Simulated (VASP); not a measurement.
# A VASP 6.6.1 single-point calculation on Mg$_{2}$Ge

INCAR

```
LREAL = .FALSE.
SIGMA = 0.02
ISIF = 2
LCHARG = .FALSE.
NBANDS = 16
GGA = PE
PREC = Accurate
LWAVE = .FALSE.
NSW = 0
NELM = 60
IBRION = -1
ENCUT = 520
EDIFF = 1E-5
ISMEAR = -1
LASPH = .TRUE.
```

KPOINTS

```
KPOINTS created by Atomic Simulation Environment
0
Gamma
8 8 8
0 0 0
```

POSCAR

```
Mg Ge
 1.0000000000000000
     0.0000000000000000    3.1191252123000002    3.1191252123000002
     3.1191252123000002    0.0000000000000000    3.1191252123000002
     3.1191252123000002    3.1191252123000002    0.0000000000000000
 Mg  Ge
   2   1
Cartesian
  4.6786878184500003  4.6786878184500003  4.6786878184500003
  1.5595626061500001  1.5595626061500001  1.5595626061500001
  0.0000000000000000  0.0000000000000000  0.0000000000000000
```

The recommended PBE PAW datasets give the neutral cell 18 valence electrons.

Command

```
mpirun -np 1 vasp_std
```

OSZICAR

```
N       E                     dE             d eps       ncg     rms          rms(c)
DAV:   1     0.884299639844E+02    0.88430E+02   -0.86635E+03   992   0.192E+03
DAV:   2     0.341852320506E+01   -0.85011E+02   -0.80779E+02  1008   0.443E+02
DAV:   3    -0.842443515717E+01   -0.11843E+02   -0.11795E+02  1168   0.920E+01
DAV:   4    -0.875138537442E+01   -0.32695E+00   -0.32692E+00  1152   0.156E+01
DAV:   5    -0.875802926162E+01   -0.66439E-02   -0.66438E-02  1144   0.252E+00    0.338E+00
DAV:   6    -0.836531956779E+01    0.39271E+00   -0.42038E-01  1144   0.353E+00    0.179E+00
DAV:   7    -0.827928013186E+01    0.86039E-01   -0.24846E-01  1128   0.310E+00    0.535E-01
DAV:   8    -0.828019954826E+01   -0.91942E-03   -0.18752E-02  1224   0.195E+00    0.132E-01
DAV:   9    -0.828011466831E+01    0.84880E-04   -0.12767E-03  1184   0.589E-01    0.301E-02
DAV:  10    -0.828012813884E+01   -0.13471E-04   -0.87876E-05  1048   0.741E-02    0.105E-02
DAV:  11    -0.828013311587E+01   -0.49770E-05   -0.16536E-05   984   0.435E-02
   1 F= -.82801331E+01 E0= -.82800469E+01  d E =-.172345E-03
```

From OUTCAR

```
k-points           NKPTS =     29   k-points in BZ     NKDIM =     29   number of bands    NBANDS=     16

   NELECT =      18.0000    total number of electrons

   dimension x,y,z NGX =    36 NGY =   36 NGZ =   36
   dimension x,y,z NGXF=    72 NGYF=   72 NGZF=   72

  energy-cutoff  :      520.00
  volume of cell :       60.69
      direct lattice vectors                 reciprocal lattice vectors
     0.000000000  3.119125212  3.119125212    -0.160301356  0.160301356  0.160301356
     3.119125212  0.000000000  3.119125212     0.160301356 -0.160301356  0.160301356
     3.119125212  3.119125212  0.000000000     0.160301356  0.160301356 -0.160301356

 k-points in reciprocal lattice and weights: KPOINTS created by Atomic Simulation Env
   0.00000000  0.00000000  0.00000000       0.002
   0.12500000  0.00000000  0.00000000       0.016
   0.25000000  0.00000000  0.00000000       0.016
   0.37500000  0.00000000  0.00000000       0.016
   0.50000000  0.00000000  0.00000000       0.008
   0.12500000  0.12500000  0.00000000       0.012
   0.25000000  0.12500000  0.00000000       0.047
   0.37500000  0.12500000  0.00000000       0.047
   ...

 E-fermi :   3.9961

 k-point     1 :       0.0000    0.0000    0.0000
  band No.  band energies     occupation
      1     -19.7141      2.00000
      2     -19.7141      2.00000
      3     -19.7141      2.00000
      4     -19.6927      2.00000
      5     -19.6927      2.00000
      6      -6.0969      2.00000
      7       3.9555      1.76797
      8       3.9555      1.76792
      9       3.9555      1.76792
     10       5.3959      0.00000
     11       6.9311      0.00000
     12       6.9311      0.00000
     13       6.9311      0.00000
     14      10.1963      0.00000
     15      10.1963      0.00000
     16      10.7745      0.00000

 k-point     2 :       0.1250    0.0000    0.0000
  band No.  band energies     occupation
      1     -19.7141      2.00000
      2     -19.7139      2.00000
      3     -19.7139      2.00000
      4     -19.6926      2.00000
      5     -19.6926      2.00000
      6      -5.9572      2.00000
      7       2.6148      2.00000
      8       3.7935      1.99992
      9       3.7935      1.99992
     10       5.9212      0.00000
     11       7.2198      0.00000
     12       7.2198      0.00000
     13       7.5164      0.00000
     14       9.3951      0.00000
     15       9.3951      0.00000
     16      10.8108      0.00000

 k-point     3 :       0.2500    0.0000    0.0000
  band No.  band energies     occupation
      1     -19.7140      2.00000
      2     -19.7134      2.00000
      3     -19.7134      2.00000
      4     -19.6925      2.00000
      5     -19.6925      2.00000
      6      -5.5644      2.00000
      7       0.8684      2.00000
      8       3.4967      2.00000
      9       3.4967      2.00000
     10       5.6565      0.00000
     11       7.3509      0.00000
     12       7.3509      0.00000
     13       9.0645      0.00000
     14       9.3962      0.00000
     15       9.3962      0.00000
     16      10.2400      0.00000

 ...

  Total        1.9602999      1.9602999      1.9602999      0.0000000      0.0000000     -0.0000000
  in kB       51.7493229     51.7493229     51.7493229      0.0000000      0.0000000     -0.0000000
  external PRESSURE =      51.7493229 kB  Pullay stress =       0.0000000 kB

 POSITION                                       TOTAL-FORCE (eV/Angst)
 -----------------------------------------------------------------------------------
      4.67869      4.67869      4.67869         0.000000      0.000000      0.000000
      1.55956      1.55956      1.55956        -0.000000     -0.000000     -0.000000
      0.00000      0.00000      0.00000         0.000000     -0.000000      0.000000
 -----------------------------------------------------------------------------------
    total drift:                               -0.000000      0.000000      0.000000

  FREE ENERGIE OF THE ION-ELECTRON SYSTEM (eV)
  ---------------------------------------------------
  free  energy   TOTEN  =        -8.2801331159 eV

  energy  without entropy=       -8.2799607710  energy(sigma->0) =       -8.28004694
```

It converged. Results: gap between bands v and c on the k mesh 0.08 eV; least direct gap on the k mesh 1.44 eV; pressure 5.2 GPa. Band v is the last that the valence electrons fill when counted band by band, and c is the next.

On sound settings PBE gives a gap of 0.08 eV on its mesh and a pressure of 5.0 GPa for the intended cell.

The run took about 32 s on one core of a shared host (Intel Xeon Platinum 8488C) and held 0.2 GiB at most.
